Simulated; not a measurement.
# CuPt: the effect of functional

CuPt:

```
CELL_PARAMETERS angstrom
1.38902 0.80195 4.32770
-1.38902 0.80195 4.32770
0.00000 -1.60390 4.32770
ATOMIC_POSITIONS crystal
Pt 0.50000 0.50000 0.50000
Cu 0.00000 0.00000 0.00000
```

The cell comes from a database or a generator and needn't be the stable form of this composition.

The cell isn't the ideal one: volume scaled by 1.06.

Alike in all runs:

```yaml
Program: an electronic-structure code
Task: single point
Potentials_or_basis: built-in PAW
k_mesh: 11 × 11 × 11
Occupations: fermi-dirac, width 0.05 eV
Spin: no spin polarisation
```

Problem. One run gave: pressure -19.4 GPa. Which functional did it use?
A. PBEsol
B. LDA
C. r2SCAN

Solution. B.

```tsv
functional	cutoff	pressure (GPa)
LDA	420 eV (not typed: the program's choice for these potentials)	-19.4
PBEsol	420 eV (not typed: the program's choice for these potentials)	-14.3
r2SCAN	500 eV (not typed: the program's choice for these potentials)	-11.1
```

Caveats: the PAW data sets come from PBE, with cores solved anew for the run's functional, which leaves a small shift of forces and pressure.

Wall times with 2 atoms in the input: LDA single point, 6.5 s; PBEsol single point, 8.3 s; r2SCAN single point, 23 s. They ran on one thread of Intel Xeon at 2.3 GHz. The times give a sense of scale, and aren't a controlled comparison. The hosts were shared, and the program was a development build.
